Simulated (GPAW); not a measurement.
Runs of GPAW 26.7.0 on HfS2. It takes space group P-3m1 (No. 164, trigonal). Conventional cell: a = 3.640 Å, b = 3.640 Å, c = 6.056 Å, α = 90.00°, β = 90.00°, γ = 120.00°. Around Hf (site symmetry -3m) lie 6 S at 2.54 Å. S (site symmetry 3m) has 3 Hf at 2.54 Å as nearest neighbours. The cell is a database's computed one.

| task | level | potentials or basis | cell | k mesh | cutoff (eV) | smearing | maxiter | optimizer | fmax | max steps | convergence | mesh quality | gap on the mesh (eV) | pressure (GPa) | largest force (eV/Å) |
| --- | --- | --- | --- | --- | --- | --- | --- | --- | --- | --- | --- | --- | --- | --- | --- |
| electron localisation function | LDA | PAW data sets generated in the run's folder for this functional, pw | as given | 5 × 5 × 3 | 510 | fermi-dirac 0.01 eV | 150 | - | - | - | - | coarse | 1.13 | (a) | 0.22 |
| single point | YS-PBE0 | GPAW PAW data sets (gpaw-data 1.2.1), pw | as given | 3 × 3 × 2 | 450 | fermi-dirac 0.05 eV | 60 | - | - | - | - | coarse | 2.35 | - | 0.57 |
| relaxation of cell and atoms | PW91+D4 | PAW data sets generated in the run's folder for this functional, pw | relaxed | 6 × 6 × 3 | 600 | fermi-dirac 0.05 eV | 150 | LBFGS | 0.01 eV/Å | 40 | - | not flagged | (b) | 0.0 | - |
| Born charges | LDA | PAW data sets generated in the run's folder for this functional, pw | relaxed | 5 × 5 × 3 | 510 | fermi-dirac 0.01 eV | 150 | - | - | - | density=1e-06 eigenstates=1e-09 | coarse | 0.70 | 0.0 | - |

Alike in all rows: no spin polarisation.

Question: Estimate the missing entries.

Answer: (a) -3.8; (b) 1.08.

Caveats: some runs use coarse meshes; spin-orbit coupling is left out, which moves the levels of the heavy elements; an odd mesh through Γ misses points on the zone boundary, where band edges often lie; the cutoff is short for stress and forces, so pressures can be off by a GPa or more (some runs); exact exchange converges slowly with the k mesh, and this mesh is small (some runs); the PAW data sets were made with another functional, which shifts forces and pressure a little (some runs); the real-space grid changes only in steps as the cell moves (some runs); the LO-TO splitting is left out (some runs).

A k mesh can miss the band edges, and the runs leave out spin-orbit coupling on Hf.

Runs at the PBE level aren't shown here.

Time and hardware: 4 timed runs behind this (inputs of 3 atoms) took 9.9 s to 18 min of wall time each, on one thread of Arm Neoverse V2 or Intel Xeon Platinum 8259CL (Skylake/Cascade Lake). Among them: PW91+D4 cell relaxation, 5 min; YS-PBE0 single point, 18 min. The times give a sense of scale, and aren't a controlled comparison. The hosts were shared, so the times are rough.
